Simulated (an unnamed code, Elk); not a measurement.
**Core levels of CdAu**

```
CELL_PARAMETERS angstrom
3.36096 0.00000 0.00000
0.00000 3.36096 0.00000
0.00000 0.00000 3.36096
ATOMIC_POSITIONS crystal
Cd 0.00000 0.00000 0.00000
Au 0.50000 0.50000 0.50000
```

Atoms are numbered in the order listed.

The cell is the one relaxed in the Materials Project (mp-2757), not relaxed further here; entries there can be hypothetical.

The calculation used Elk 11.2.3 with local patches, DFT, PBE, all-electron APW+lo, Dirac cores, scalar-relativistic bands.

Numerical set-up: a Γ-centred 9×9×9 k mesh, Fermi–Dirac smearing of 0.0816 eV, R·Kmax = 8 on the mean sphere radius, lmax = 10, no spin polarisation; the unnamed code's LAPW agrees with Elk's plain run of this crystal in finding no gap (where the two part, Elk's levels and gaps are left out).

Levels are Kohn–Sham eigenvalues in eV below the Fermi level. Cores are solved by the Dirac equation on point nuclei, without Breit or QED terms; the bands are scalar-relativistic. These are initial-state values: measured binding energies are usually larger (except deep s levels of the heaviest atoms), while splittings and shifts carry over better.

Cd1 (sphere radius 2.44 bohr, 46.30 e inside): 1s 26507.0, 2s 3931.8, 2p1/2 3660.0, 2p3/2 3467.5, 3s 730.41, 3p1/2 621.51, 3p3/2 587.13, 3d3/2 394.49, 3d5/2 387.50, 4s 102.82
Au2 (sphere radius 2.63 bohr, 77.79 e inside): 1s 80655.9, 2s 14218.0, 2p1/2 13632.0, 2p3/2 11796.0, 3s 3354.1, 3p1/2 3091.1, 3p3/2 2686.0, 3d3/2 2250.3, 3d5/2 2163.3, 4s 726.42, 4p1/2 614.32, 4p3/2 517.15, 4d3/2 334.00, 4d5/2 315.90, 5s 105.83

(1) What are the spin–orbit splittings of the core shells of Au2?

Shifts from these values (positive: deeper below the Fermi level) under changes of the run:

```
               change  Cd1 1s (eV)  Cd1 4s (eV)  Au2 1s (eV)  Au2 5s (eV)
    functional PBEsol       -14.55        -0.19       -28.36        +0.02
      functional AM05       -30.25        -0.28       -60.74        +0.06
volume scaled by 0.95        +0.11        +0.14        +0.18        +0.20
```

Answers

(1) 2p 1836.0 eV, 3p 405.1 eV, 3d 87.0 eV, 4p 97.2 eV, 4d 18.1 eV.

Wall time of the runs with 2 atoms in the input: unnamed code, 26 s on one thread of Intel Xeon Platinum 8488C (Sapphire Rapids). The times give a sense of scale. Some hosts were shared, so the times are rough. The unnamed code was a development build.
